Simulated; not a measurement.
BaCoS2: which magnetic order is lowest?

```
Ba Co S
1.0
     3.22065   -3.24630    0.00000
     3.22065    3.24630    0.00000
     0.00000    0.00000    8.94060
Ba Co S
2 2 4
Direct
  0.75000 0.25000 0.19810
  0.25000 0.75000 0.80190
  0.75000 0.25000 0.59320
  0.25000 0.75000 0.40680
  0.75000 0.25000 0.84960
  0.25000 0.75000 0.15040
  0.75000 0.75000 0.50000
  0.25000 0.25000 0.50000
```

Method: PBE, PAW datasets, plane waves to 420 eV, 6×6×3 Γ-centred mesh, fermi-dirac occupations of width 0.050 eV. The atoms are fixed and numbered as listed; spin is collinear, without spin-orbit coupling.

Different starts of the self-consistent cycle ended in different solutions. Their moments in μB:

```
state   Co3    Co4  other atoms together  size of the net moment a cell
    A  1.73   1.73                  0.37                           4.30
    B  1.52  -1.52                  0.00                           0.00
    C  0.00   0.00                  0.00                           0.00
```

Site moments are taken in small spheres that don't touch (radius about 0.4 of the atom's shortest bond), so those of the magnetic atoms read low, and they needn't add up to the net moment. State C was run without spin polarisation.

Task: Which state has the lowest energy at zero smearing, and how far up are the others?

Result: State B (antiparallel, compensated) is lowest; A (parallel moments) lies 4.5 meV above it, C (without moments) lies 30 meV above it, all counted an atom of the cell.

Task: What does magnetism gain here?

Result: 30 meV an atom of the cell, or 121 meV for each Co atom, against state C, which has none. In a metal like this the level decides whether moments form at all, so this is no ordering energy.

The cell is that of a Crystallography Open Database entry, unchanged.

Caveats: only orders that fit this cell and collinear spins were tried, so the true order may need a larger cell or canted moments; atoms and cell are not relaxed, and each state would relax in its own way; semilocal functionals without U often misplace the states of 3d oxides, halides and chalcogenides; a gapless lowest state in a 3d oxide, halide or chalcogenide is often a failure of the level, in order as well as gap; the k mesh is coarse, so differences of a few meV are uncertain where a state is a metal; one start a pattern, so a lower state of the same pattern may exist.
